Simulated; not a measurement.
**Hf2Au: the relaxed cell by functional**

The starting cell is an entry of the Crystallography Open Database (1962):

```yaml
crystal:
  lattice:
    - [-1.61545, 1.61545, 5.80285]
    - [1.61545, -1.61545, 5.80285]
    - [1.61545, 1.61545, -5.80285]
  atoms:
    - { symbol: Hf, position: [0.34000, 0.34000, 0.00000] }
    - { symbol: Hf, position: [0.66000, 0.66000, 0.00000] }
    - { symbol: Au, position: [0.00000, 0.00000, 0.00000] }
```

Atoms and cell were relaxed at zero pressure with plane-wave PAW DFT (one set of PAW datasets, made under PBE, for all functionals; 420 eV; 10×10×10 Γ-centred mesh, fermi-dirac occupations of width 0.100 eV; no spin polarisation, no spin-orbit coupling, no dispersion correction), keeping the symmetry (I4/mmm, No. 139).

Task: Which functional gives the smallest cell, and how wide is the spread?

Result: The relaxed conventional cells:

| functional | a (Å) | c (Å) | volume (Å³/atom) |
| --- | --- | --- | --- |
| LDA | 3.184 | 11.409 | 19.27 |
| PBEsol | 3.212 | 11.534 | 19.84 |
| PBE | 3.253 | 11.711 | 20.65 |
| the entry | 3.231 | 11.606 | 20.19 |

LDA gives the smallest volume and PBE the largest, 7.2 % more, the usual order, since LDA overbinds and PBE's gradient terms loosen the lattice. Against the entry's volume: LDA -4.5 %, PBEsol -1.8 %, PBE +2.3 %. No verdict is drawn from this: the entry is old or was flagged in a check, so the entry may be off as well as the functionals.

Caveats: each relaxation keeps the start's symmetry, so a distorted cell may lie lower; computed cells are at 0 K with fixed nuclei, while the entry holds thermal expansion, often some tenths of a per cent in volume and more in soft crystals.

Cost: 4 timed runs behind this (inputs of 3 atoms) took 48 to 50 s of wall time each, on 2 threads of Intel Xeon Platinum 8259CL (Skylake/Cascade Lake). Launch command: `dft run input.yaml --threads 2 --pin off --max-ram 5632MiB --backend cpu --events-out ev --progress --plain --runs-dir out`. The hosts were shared with other jobs. The program was a development build.
